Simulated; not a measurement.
# Se (P3_121): a series of runs

Runs on Se. Level: PBE. Tasks: relaxation of cell and atoms.

All numbers are computed with an electronic-structure code; they aren't measurements. Logs are shortened: lines on timing, memory, paths and dates and some standing lists are left out, and cuts for length are marked.

## (1) Starting point

Symmetry: P3_121, No. 152, trigonal system. Conventional cell: a = 4.366 Å, b = 4.366 Å, c = 4.954 Å, α = 90.00°, β = 90.00°, γ = 120.00°. Se (site symmetry 2) is surrounded by 2 Se at 2.37 Å.

## (2) Relaxation of cell and atoms, PBE, target pressure 10 GPa, at which the enthalpy is minimised

input.yaml reads:

```yaml
crystal:
  lattice:
    - [4.3662, 0.0, 0.0]
    - [-2.1831, 3.781240118, 0.0]
    - [0.0, 0.0, 4.9536]
  atoms:
    - { symbol: Se, position: [0.7746, 0.7746, 0.0] }
    - { symbol: Se, position: [0.0, 0.2254, 0.6666666667] }
    - { symbol: Se, position: [0.2254, 0.0, 0.3333333333] }
hamiltonian:
  xc: pbe
  pseudopotentials: { kind: paw }
kpoints:
  mp_grid: { grid: [7, 7, 6] }
scf:
  occupations: { method: fermi_dirac, width: 0.05 }
output:
  forces: true
  stress: true
  eigenvalues: true
relax:
  f_tol: 0.01
  max_steps: 40
  cell: { stress_tol: 0.05, p_target: 10.0 }
```

Potentials or basis: built-in PAW.

Launch:

```bash
dft run input.yaml --threads 2 --pin off --max-ram 5632MiB --backend cpu --events-out ev --progress --plain --runs-dir out
```

Standard output:

```text
Warning: RAYON_NUM_THREADS=2 ignored (pool sized by the plan → 2); use --threads N
Engine: dft, x86_64-unknown-linux-gnu
Pseudopotentials: kind: paw
Pseudopotential: Se, paw, valence charge 16, recommended cutoff 420 eV (normal), Se.paw
Functional definition: PBE
  parameter kappa = 0.804
  parameter beta = 0.06672455060314922
  exchange = pbe_x(kappa = kappa, mu = beta*pi^2/3)
  correlation = pbe_c(beta = beta)
Crystal: 3 atoms, lattice volume = 81.782 Å³
Basis set: ecut = 420 eV, 1583 PW (Γ), exchange–correlation on 60×60×72 points (8 copies of the dense FFT grid, shifted against one another)
Bands: 29, of which v1, the nominal top of the filled ones, is band 24 counted from 1 (23 counted from 0)
Symmetry: 6 space group operations
Space group: P3121 (ITA 152), of the structure as read, at distance tolerance 4.3e-5 Å
k-points: 40 of 294 (time reversal used)
Non-local potential: Se, projectors of the file, l = 0: 2, l = 1: 2, l = 2: 3, l = 3: 1
PAW form: soft (Blöchl's): semilocal exchange-correlation on the pseudo side does not see the compensation charge
PAW one-centre angular grid: Se, 590 points (default); XC on 64 Gauss nodes
Initial density: superposition of atomic densities (neutral atoms: chi_scale 0, normalization atom), corrected by the library's trained network
Initial wavefunctions: pseudopotential atomic-orbital guess
Functional: x = pbe(κ = 0.804, μ = 0.2195149727645171), c = pbe(β = 0.06672455060314922)
SCF iter   1: F=—  HF=-16407.198641 eV  |F-HF|=—  |Δ(HF+E_count)|=         —  Δρ=1.32e-3  dr2=9.12e-4  ethr=1.77e-3  ⟨swp⟩=6.0  Hψ=4896  notcnv=0
preconditioner: auto → Resta (q_TF=auto, 2.496 Å⁻¹)  ε∞=3.8  [insulator: Δε(μ)=1.218 eV  Ē_g=10.448 eV  σ=0.050 eV  W_gap=1.00  n_scr=20 (ndim 8)  ℏωp=17.4 eV  f_vac=0.095  D(μ)=0.00/eV (n_scr^D=0)  ε∞_Penn≈3.8]
SCF iter   2: F=—  HF=-16407.199020 eV  |F-HF|=—  |Δ(HF+E_count)|=   3.78e-4  Δρ=7.98e-4  dr2=3.35e-4  ethr=1.90e-6  ⟨swp⟩=2.0  Hψ=2440  notcnv=0
SCF iter   3: F=—  HF=-16407.199372 eV  |F-HF|=—  |Δ(HF+E_count)|=   3.53e-4  Δρ=2.53e-4  dr2=4.17e-5  ethr=6.98e-7  ⟨swp⟩=3.0  Hψ=2113  notcnv=0
SCF iter   4: F=—  HF=-16407.199427 eV  |F-HF|=—  |Δ(HF+E_count)|=   5.49e-5  Δρ=7.17e-5  dr2=2.81e-6  ethr=8.69e-8  ⟨swp⟩=2.0  Hψ=1528  notcnv=0
SCF iter   5: F=—  HF=-16407.199429 eV  |F-HF|=—  |Δ(HF+E_count)|=   2.28e-6  Δρ=1.89e-5  dr2=3.78e-7  ethr=5.85e-9  ⟨swp⟩=2.0  Hψ=2113  notcnv=0
SCF iter   6: F=-16407.199429 eV  HF=-16407.199429 eV  |F-HF|=4.92e-8  |Δ(HF+E_count)|=   4.13e-8  Δρ=6.97e-6  dr2=4.78e-8  ethr=2.08e-10  ⟨swp⟩=6.0  Hψ=5232  notcnv=0
SCF 1 converged in 6 iterations: F = -16407.199429 eV  dr2 = 4.78e-8
relax step   1: F+E_penalty+E_count = -16407.19942937 eV  Δ(F+E_penalty+E_count) = +0.000e0 eV  max|allowed force component| = 4.013e-1 eV/Å  Δτ_max = 0.0000 Å  P = +2.779 GPa  Ω = 81.782 Å³  (6 SCF iters, dr2 threshold 1.00e-7 eV, accepted)
Crystal: 3 atoms, lattice volume = 71.565 Å³
Basis set: ecut = 420 eV, 1389 PW (Γ), exchange–correlation on 60×60×72 points (8 copies of the dense FFT grid, shifted against one another)
Initial density: handed on by an earlier stage of this run
Initial wavefunctions: those handed on with the density
iter 1 solved again at ethr=2.05e-5 eV; its pass at ethr=3.10e-3 eV (dr2=9.86e-3 eV) is discarded
SCF iter   1: F=—  HF=-16407.019048 eV  |F-HF|=—  |Δ(HF+E_count)|=         —  Δρ=5.02e-3  dr2=9.87e-3  ethr=2.05e-5  ⟨swp⟩=1.3  Hψ=5946  notcnv=0
preconditioner: auto → Resta (q_TF=auto, 2.553 Å⁻¹)  ε∞=4.0  [insulator: Δε(μ)=0.587 eV  Ē_g=10.675 eV  σ=0.050 eV  W_gap=0.99  n_scr=20 (ndim 8)  ℏωp=18.6 eV  f_vac=0.037  D(μ)=0.00/eV (n_scr^D=0)  ε∞_Penn≈4.0]
SCF iter   2: F=—  HF=-16407.018962 eV  |F-HF|=—  |Δ(HF+E_count)|=   8.55e-5  Δρ=2.86e-3  dr2=3.39e-3  ethr=2.05e-5  ⟨swp⟩=1.8  Hψ=1201  notcnv=0
SCF iter   3: F=—  HF=-16407.019364 eV  |F-HF|=—  |Δ(HF+E_count)|=   4.02e-4  Δρ=3.05e-4  dr2=7.51e-5  ethr=7.07e-6  ⟨swp⟩=2.0  Hψ=1578  notcnv=0
SCF iter   4: F=—  HF=-16407.019444 eV  |F-HF|=—  |Δ(HF+E_count)|=   8.05e-5  Δρ=7.23e-5  dr2=3.99e-6  ethr=1.56e-7  ⟨swp⟩=2.0  Hψ=1520  notcnv=0
[... 73 lines left out ...]
iter 1 solved again at ethr=5.04e-9 eV; its pass at ethr=3.10e-3 eV (dr2=2.42e-6 eV) is discarded
SCF iter   1: F=—  HF=-16406.780087 eV  |F-HF|=—  |Δ(HF+E_count)|=         —  Δρ=7.83e-5  dr2=2.26e-6  ethr=5.04e-9  ⟨swp⟩=3.0  Hψ=6755  notcnv=0
preconditioner: auto → Resta (q_TF=auto, 2.609 Å⁻¹)  ε∞=4.4  [insulator: Δε(μ)=0.680 eV  Ē_g=10.758 eV  σ=0.050 eV  W_gap=1.00  n_scr=22 (ndim 8)  ℏωp=19.9 eV  f_vac=0.011  D(μ)=0.00/eV (n_scr^D=0)  ε∞_Penn≈4.4]
SCF iter   2: F=—  HF=-16406.780053 eV  |F-HF|=—  |Δ(HF+E_count)|=   3.36e-5  Δρ=4.43e-5  dr2=7.75e-7  ethr=4.72e-9  ⟨swp⟩=1.0  Hψ=1160  notcnv=0
SCF iter   3: F=-16406.780053 eV  HF=-16406.780053 eV  |F-HF|=1.94e-9  |Δ(HF+E_count)|=   3.91e-8  Δρ=4.45e-6  dr2=7.75e-9  ethr=5.47e-11  ⟨swp⟩=4.8  Hψ=6338  notcnv=0
SCF 9 converged in 3 iterations: F = -16406.780053 eV  dr2 = 7.75e-9
relax step   9: F+E_penalty+E_count = -16406.78005334 eV  Δ(F+E_penalty+E_count) = +4.708e-3 eV  max|allowed force component| = 1.584e-5 eV/Å  Δτ_max = 0.0005 Å  P = +9.996 GPa  Ω = 62.732 Å³  energy of the carried Pulay correction = +1.269e-3 eV  (3 SCF iters, dr2 threshold 2.62e-8 eV, accepted)
Basis set: ecut = 420 eV, 1241 PW (Γ), exchange–correlation on 54×54×72 points (8 copies of the dense FFT grid, shifted against one another)
Initial wavefunctions: pseudopotential atomic-orbital guess (no wavefunctions were taken with the density)
iter 1 solved again at ethr=6.01e-8 eV; its pass at ethr=3.10e-3 eV (dr2=2.89e-5 eV) is discarded
SCF iter   1: F=—  HF=-16406.778147 eV  |F-HF|=—  |Δ(HF+E_count)|=         —  Δρ=3.76e-4  dr2=2.42e-6  ethr=6.01e-8  ⟨swp⟩=2.9  Hψ=7742  notcnv=0
SCF iter   2: F=—  HF=-16406.778852 eV  |F-HF|=—  |Δ(HF+E_count)|=   7.05e-4  Δρ=1.92e-4  dr2=7.66e-7  ethr=5.05e-9  ⟨swp⟩=2.0  Hψ=2120  notcnv=0
SCF iter   3: F=—  HF=-16406.779083 eV  |F-HF|=—  |Δ(HF+E_count)|=   2.31e-4  Δρ=5.25e-5  dr2=7.27e-8  ethr=1.60e-9  ⟨swp⟩=1.9  Hψ=1318  notcnv=0
SCF iter   4: F=—  HF=-16406.779101 eV  |F-HF|=—  |Δ(HF+E_count)|=   1.81e-5  Δρ=2.79e-6  dr2=1.14e-9  ethr=1.52e-10  ⟨swp⟩=2.0  Hψ=1520  notcnv=0
SCF iter   5: F=—  HF=-16406.779101 eV  |F-HF|=—  |Δ(HF+E_count)|=   3.15e-8  Δρ=2.64e-7  dr2=5.60e-11  ethr=2.38e-12  ⟨swp⟩=2.0  Hψ=2117  notcnv=0
SCF iter   6: F=-16406.779101 eV  HF=-16406.779101 eV  |F-HF|=2.55e-11  |Δ(HF+E_count)|=  6.18e-11  Δρ=1.30e-7  dr2=1.23e-11  ethr=1.00e-12  ⟨swp⟩=5.2  Hψ=5240  notcnv=0
SCF 10 converged in 6 iterations: F = -16406.779101 eV  dr2 = 1.23e-11
relax step  10: F+E_penalty+E_count = -16406.77910089 eV  Δ(F+E_penalty+E_count) = +9.525e-4 eV  max|allowed force component| = 6.262e-5 eV/Å  Δτ_max = 0.0000 Å  P = +9.995 GPa  Ω = 62.732 Å³  stress off target by 1.05e-2 GPa  SCF on the basis re-selected at this cell (its energy is not comparable with the rows above)  (6 SCF iters)
basis re-selected at this cell: Δ(F+E_penalty+E_count) = +9.525e-4 eV, ΔP = -0.002 GPa vs the last step (what re-selecting the basis moved, of the pressure what is left beyond the Pulay correction that the steps carried, after the strain that the cell walked since its last selection, with what the two solves' SCF thresholds leave and, on support functions, any second-order correction that the steps lacked; it is no measure of the basis error at this ecutwfc). The dense FFT grid was sized anew with the basis: this SCF ran on 27×27×36 points, the steps before it on 30×30×36, so part of this shift can come from that change (see relax.cell in the input reference). This SCF's stress stands 1.05e-2 GPa from its target on what of the cell is left free (relax.cell.stress_tol is 5.00e-2 GPa) and its largest allowed force component is 6.26e-5 eV/Å (relax.f_tol is 1.00e-2 eV/Å): within both
SCF converged after 6 iterations
Free energy (F): -16406.779101 eV
Harris-Foulkes:  -16406.779101 eV  (|F-HF|=2.55e-11)
Internal energy: -16406.779046 eV  (E = F + TS)
E sigma→0 (E₀):  -16406.779074 eV
Entropy (-TS):   -0.000055 eV (-0.018 meV/atom)
Fermi energy:    11.262625 eV
--- Per-component energies (eV) ---
  E_band       = -1052.640022
  E_kinetic    = 355.623785
  E_local      = -6569.258428  (includes V_loc(G=0)·N_el)
  E_nonlocal   = -1782.613913
  E_hartree    = 3293.338406
  E_xc         = -313.425301
  E_vxc        = -295.611365  (∫ρ·V_xc dr)
  E_paw        = -5735.904171  (= ΣΔE_a)
  E_vpaw       = 652.544738  (= ΣTr[D̂ρ^β])
  E_aug_tail   = -0.001785  (compensation charges beyond the density's cutoff)
  E_ewald      = -5654.537639
  E_smearing   = -0.000055  (= −TS)
  E_closure    = -0.000000  (closes the sum)
  Σ components = -16406.779101   (vs F -16406.779101, Δ=0.00e0)
--- Forces (eV/Å), atoms counted from 1 ---
  atom   1  Se    -0.00003131    -0.00005423     0.00000000
  atom   2  Se    -0.00003131     0.00005423    -0.00000000
  atom   3  Se     0.00006262    -0.00000000    -0.00000000
  max |Σ_I F_I| component: 9.25e-18 eV/Å
--- Stress (GPa, compression-positive) ---
        9.989510       0.000000       0.000000
        0.000000       9.989510       0.000000
        0.000000       0.000000      10.004714
  P = ⅓ Tr σ = 9.9946 GPa (99.946 kbar)
--- Band table (eV; the first three rows and the last of 40) ---
  k-point 0: bands = ["-37.6604", "-37.6604", "-37.6351", "-37.6333", "-37.6333", "-37.5961", "-37.5048", "-37.5023", "-37.5023", "-37.4652", "-37.4637", "-37.4637", "-37.4367", "-37.4278", "-37.4278", "-5.8754", "-1.4571", "-1.4571", "7.4061", "7.8954", "7.8954", "9.0281", "9.0281", "10.0176", "12.4089", "12.4089", "13.3097", "17.2563", "17.2563"]
  k-point 1: bands = ["-37.6668", "-37.6529", "-37.6366", "-37.6356", "-37.6286", "-37.5984", "-37.5048", "-37.5033", "-37.5012", "-37.4651", "-37.4639", "-37.4637", "-37.4359", "-37.4282", "-37.4280", "-5.7435", "-2.7203", "-0.1188", "7.2377", "7.4787", "8.1349", "9.1323", "9.2650", "10.0289", "12.1684", "12.1743", "12.9734", "16.6960", "18.1041"]
  k-point 2: bands = ["-37.6710", "-37.6459", "-37.6386", "-37.6374", "-37.6218", "-37.6048", "-37.5047", "-37.5041", "-37.5003", "-37.4647", "-37.4641", "-37.4639", "-37.4339", "-37.4294", "-37.4283", "-5.3502", "-3.8179", "1.0874", "6.4145", "7.6695", "8.0791", "9.3648", "9.6983", "10.0493", "11.7762", "11.7805", "12.2917", "16.0804", "17.8208"]
  k-point 39: bands = ["-37.6716", "-37.6403", "-37.6399", "-37.6371", "-37.6133", "-37.6133", "-37.5056", "-37.5052", "-37.4981", "-37.4673", "-37.4628", "-37.4623", "-37.4386", "-37.4375", "-37.4177", "-3.3336", "-3.1506", "-1.0788", "4.1936", "4.5166", "4.8909", "9.5773", "10.3735", "10.9187", "11.8170", "12.7487", "12.8374", "18.0436", "19.2066"]
--- Relaxed structure (9 steps of the walk, 9 accepted, 1 SCFs on fresh bases) ---
  F+E_penalty+E_count = -16406.77910089 eV   max|allowed force component| = 6.262e-5 eV/Å   (the final SCF, on the basis selected at the relaxed cell)
  cell:  # Å, volume = 62.7323 Å³
    - [3.7497986935235716, 9.04061454119794e-33, -5.664429646238593e-17]
    - [-1.8748993467617858, 3.247420927669112, 2.832214823119296e-17]
    - [-6.426484974490612e-17, -8.689977594035805e-33, 5.151632301450517]
  atoms:
    - { symbol: Se, position: [0.7270816339364075, 0.7270816339364076, -2.684687816670015e-18] }
    - { symbol: Se, position: [-1.6330100099498668e-17, 0.27291836606359265, 0.6666666666666665] }
    - { symbol: Se, position: [0.2729183660635927, 3.154050926457147e-19, 0.33333333333333326] }
```

Run time: 25 s. Hardware: 2 threads of Intel Xeon 6975P-C (Granite Rapids), shared host; peak memory 0.43 GiB.

Results:

```
Free energy                                            : -16406.7791 eV
Relaxed volume                                         : 20.91 Å³/atom
Relaxed cell                                           : a = 3.750 Å, b = 3.750 Å, c = 5.152 Å, α = 90.00°, β = 90.00°, γ = 120.00°
Space group after relaxing (to 0.05 Å)                 : P3_121 (No. 152)
Energy change on relaxing (the enthalpy is what falls) : +140.1 meV/atom
Ionic steps                                            : 10
Pressure after relaxing                                : 10.0 GPa
Band gap on the k mesh                                 : 0.68 eV, indirect (least direct gap 0.80 eV)
```

Step by step:
```
step  energy change (eV)  largest force (eV/Å)  volume (Å³)
   1              0.0000                0.4013        81.78
   2              0.1800                0.5124        71.57
   3              0.4352                0.5372        64.52
   4              0.4244                0.3685        63.13
   5              0.3942                0.1215        63.20
   6              0.4137                0.0929        62.87
   7              0.4617                0.0127        62.08
   8              0.4147                0.0013        62.81
   9              0.4194                0.0000        62.73
  10              0.4203                0.0001        62.73
```

Final structure:
```yaml
crystal:
  lattice:
    - [3.74980, 0.00000, 0.00000]
    - [-1.87490, 3.24742, 0.00000]
    - [0.00000, 0.00000, 5.15163]
  atoms:
    - { symbol: Se, position: [0.72708, 0.72708, 0.00000] }
    - { symbol: Se, position: [0.00000, 0.27292, 0.66667] }
    - { symbol: Se, position: [0.27292, 0.00000, 0.33333] }
```

Caveat: the volume moved by over 15 %; odd divisions of the mesh miss points on the zone boundary, where band edges often lie, so the gap on the mesh can be too wide; the plane-wave basis is chosen anew once the cell has moved, so the energies of steps on either side of that aren't comparable. A k mesh can miss the band edges.

## (3) Relaxation of cell and atoms, PBE, target pressure 20 GPa, at which the enthalpy is minimised

input.yaml: that of step 2 with these lines changed.

```diff
@@ -23,2 +23,2 @@
   max_steps: 40
-  cell: { stress_tol: 0.05, p_target: 10.0 }
+  cell: { stress_tol: 0.05, p_target: 20.0 }
```

Potentials or basis: built-in PAW.

Launch:

```bash
dft run input.yaml --threads 2 --pin off --max-ram 5632MiB --backend cpu --events-out ev --progress --plain --runs-dir out
```

It took 24 s on 2 threads of Intel Xeon 6975P-C (Granite Rapids), shared host; peak memory 0.43 GiB.

It converged, with:

```
Free energy                                            : -16406.2188 eV
Relaxed volume                                         : 18.85 Å³/atom
Relaxed cell                                           : a = 3.565 Å, b = 3.565 Å, c = 5.137 Å, α = 90.00°, β = 90.00°, γ = 120.00°
Space group after relaxing (to 0.05 Å)                 : P3_121 (No. 152)
Energy change on relaxing (the enthalpy is what falls) : +326.9 meV/atom
Ionic steps                                            : 9
Pressure after relaxing                                : 20.0 GPa
Band gap on the k mesh                                 : 0.30 eV, indirect (least direct gap 0.51 eV)
```

The path:
| step | energy change (eV) | largest force (eV/Å) | volume (Å³) |
| --- | --- | --- | --- |
| 1 | 0.0000 | 0.4013 | 81.78 |
| 2 | 0.2394 | 0.7845 | 71.00 |
| 3 | 0.7078 | 1.0287 | 62.40 |
| 4 | 0.8025 | 0.8199 | 59.44 |
| 5 | 0.9193 | 0.3363 | 57.20 |
| 6 | 0.9888 | 0.0332 | 56.47 |
| 7 | 0.9805 | 0.0046 | 56.53 |
| 8 | 0.9793 | 0.0001 | 56.54 |
| 9 | 0.9807 | 0.0001 | 56.54 |

Final structure:
```
CELL_PARAMETERS angstrom
3.56518 0.00000 0.00000
-1.78259 3.08754 0.00000
0.00000 0.00000 5.13663
ATOMIC_POSITIONS crystal
Se 0.71193 0.71193 0.00000
Se 0.00000 0.28807 0.66667
Se 0.28807 0.00000 0.33333
```

Levels at points of the mesh, in eV from the valence-band top:
| k point | band 21 | band 22 | band 23 | band 24 | band 25 | band 26 | band 27 | band 28 |
| --- | --- | --- | --- | --- | --- | --- | --- | --- |
| (0.00, 0.00, 0.00) | -2.83 | -1.99 | -1.99 | -1.30 | 1.58 | 1.58 | 2.73 | 6.08 |
| (0.00, 0.00, -0.50) | -3.08 | -1.37 | -0.71 | -0.71 | 0.42 | 0.90 | 0.90 | 4.31 |

Caveat: the volume moved by over 15 %; odd divisions of the mesh miss points on the zone boundary, where band edges often lie, so the gap on the mesh can be too wide; the plane-wave basis is chosen anew once the cell has moved, so the energies of steps on either side of that aren't comparable. A k mesh can miss the band edges.

(Part 1 of 2 ends here.)
